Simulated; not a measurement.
input.yaml

```yaml
crystal:
  lattice:
    - [4.2794622065, 0.0, 0.0]
    - [-2.1397311033, 3.7061229854, 0.0]
    - [0.0, 0.0, 6.3628201852]
  atoms:
    - { symbol: Tl, position: [0.3333333333, 0.6666666667, 0.7420925974] }
    - { symbol: Tl, position: [0.6666666667, 0.3333333333, 0.2579074026] }
    - { symbol: S, position: [0.0, 0.0, 0.0] }
basis:
  ecutwfc: 420
kpoints:
  mp_grid: { grid: [9, 9, 6] }
hamiltonian:
  xc: pbe
  dispersion: d3bj
scf:
  occupations: { method: gaussian, width: 0.01 }
output:
  forces: true
  stress: true
  eigenvalues: true
relax:
  adjacent_minimum: "off"
  f_tol: 0.005
  max_steps: 50
  cell: { stress_tol: 0.05 }
```

Launched with
```bash
dft run input.yaml --threads 1 --pin off --max-ram 2560MiB --backend cpu --events-out ev --progress --plain --runs-dir out
```

These are results of DFT PBE+D3(BJ), scalar-relativistic, plane waves, PAW, not measurements.

Part of what the program printed, abridged (final results; tables in files aren't shown):

```
SCF 9 converged in 6 iterations: F = -23792.218069 eV  dr2 = 1.41e-11
SCF converged after 6 iterations
Free energy (F): -23792.218069 eV
Harris-Foulkes:  -23792.218069 eV  (|F-HF|=7.28e-12)
Internal energy: -23792.218025 eV  (E = F + TS)
E sigma→0 (E₀):  -23792.218047 eV
Entropy (-TS):   -0.000044 eV (-0.015 meV/atom)
Fermi energy:    7.550859 eV
--- Per-component energies (eV) ---
  E_band       = -51.708872
  E_kinetic    = 772.160998
  E_local      = -2176.341643  (includes V_loc(G=0)·N_el)
  E_nonlocal   = 663.725158
  E_hartree    = 804.002706
  E_xc         = -558.809657
  E_vxc        = -371.580209  (∫ρ·V_xc dr)
  E_paw        = -20926.889660  (= ΣΔE_a)
  E_vpaw       = -547.678589  (= ΣTr[D̂ρ^β])
  E_aug_tail   = 0.000068  (compensation charges beyond the density's cutoff)
  E_ewald      = -2369.224136
  E_disp       = -0.841859  (pairwise vdW)
  E_smearing   = -0.000044  (= −TS)
--- Forces (eV/Å), atoms counted from 1 ---
  atom   1  Tl     0.00000000     0.00000000    -0.00047800
  atom   2  Tl     0.00000000     0.00000000     0.00047800
  atom   3  S      0.00000000     0.00000000     0.00000000
--- Stress (GPa, compression-positive) ---
       -0.000910       0.000000       0.000000
        0.000000      -0.000910       0.000000
        0.000000       0.000000      -0.009976
  P = ⅓ Tr σ = -0.0039 GPa (-0.039 kbar)
--- Band table (eV; the first three rows and the last of 62) ---
  k-point 0: bands = ["-5.5247", "-4.0456", "-4.0456", "-4.0351", "-3.9864", "-3.9864", "-3.9023", "-3.9023", "-3.8958", "-3.8217", "-3.8217", "0.9334", "1.5959", "5.5374", "5.5374", "7.8358", "7.9878", "10.6470", "10.6470", "14.0135"]
  k-point 1: bands = ["-5.5096", "-4.0662", "-4.0662", "-4.0255", "-3.9731", "-3.9731", "-3.9022", "-3.9022", "-3.8985", "-3.8137", "-3.8137", "0.4136", "2.2330", "5.5293", "5.5293", "7.1020", "8.7967", "10.7843", "10.7843", "13.6573"]
  k-point 2: bands = ["-5.4787", "-4.0887", "-4.0887", "-4.0026", "-3.9840", "-3.9840", "-3.9066", "-3.8717", "-3.8717", "-3.8095", "-3.8095", "-0.1007", "3.0413", "5.5132", "5.5132", "6.3992", "9.8192", "11.1554", "11.1554", "12.5116"]
  k-point 61: bands = ["-5.3677", "-4.0520", "-4.0520", "-4.0441", "-3.9383", "-3.9012", "-3.9012", "-3.8702", "-3.8256", "-3.8256", "-3.1081", "1.5120", "1.5120", "4.1769", "4.3997", "4.3997", "10.2798", "10.2798", "10.3859", "11.4003"]
--- Relaxed structure (8 steps of the walk, 7 accepted, 1 SCFs on fresh bases) ---
  F+E_penalty+E_count = -23792.21806897 eV   max|allowed force component| = 4.780e-4 eV/Å   (the final SCF, on the basis selected at the relaxed cell)
  cell:  # Å, volume = 91.1778 Å³
    - [4.24567987, 0.0, 0.0]
    - [-2.12283993, 3.67686662, 0.0]
    - [0.0, 0.0, 5.84068603]
  atoms:
    - { symbol: Tl, position: [0.33333333, 0.66666666, 0.72426128] }
    - { symbol: Tl, position: [0.66666666, 0.33333333, 0.27573871] }
    - { symbol: S, position: [0.0, 0.0, 0.0] }
```

The relaxation met its thresholds.

The run took 54 s on 1 thread of Arm Neoverse V2, on a shared host, peak memory 0.41 GiB.

Spin–orbit coupling is left out, which can shift energies with elements as heavy as these. The smearing is narrow for a metal on this mesh.